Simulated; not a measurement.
**TaRu: pressure against volume**

TaRu, P4/mmm, a = 3.023 Å, c = 3.387 Å. The structure is a COD entry; whether it is the stable form wasn't checked. The program: PBEsol, PAW, 420 eV, Γ-centred 14×14×12 mesh on 2 atoms, Gaussian smearing 0.10 eV; no spin polarisation. Shape and atoms are relaxed at each volume; pressure is positive in compression.

```tsv
V (Å³/atom)	P (GPa)
14.553	?
15.017	8.93
15.482	0.01
15.946	-7.58
16.411	-14.06
```

Problem. Take V0 = 15.482 Å³/atom, count pressures from its P0 = 0.01 GPa, fit the third-order Birch–Murnaghan form to the other rows, and predict the missing pressure.

Solution. With the Eulerian strain f = ½[(V0/V)^(2/3) − 1] and y = (P − P0)/[3f(1 + 2f)^(5/2)], the form is the line y = B0 + 1.5 B0 (B0′ − 4) f. Rows (f, y): 0.01027, 275.2; -0.00975, 272.6; -0.01905, 271.3. Means f = -0.006177, y = 273.03; Σ(Δf)² = 0.0004490, ΣΔfΔy = 0.05950; the slope is their ratio. y = 273.9 + 132.5 f GPa, so B0 = 273.9 GPa and B0′ = 4 + 2 × (132.5)/(3 × 273.9) = 4.32. At V = 14.553, f = 0.02106, y = 276.69 and P = 19.39 GPa. The run gave 19.40 GPa, so the fit is 0.01 GPa too low, a small miss on the scale of the series. The form still works here, 33 % of the fitted range beyond its end.

Spin–orbit coupling is left out, which can shift energies with elements as heavy as these.

Wall time of the runs with 2 atoms in the input, where recorded: PBEsol fixed-volume relaxation (7 runs), 15 to 33 s each; PBEsol cell relaxation, 78 s. They ran on one thread of various Arm Neoverse and Intel Xeon processors. Each time covers all that its run computed. The hosts were shared, so the times are rough. The program was a development build.
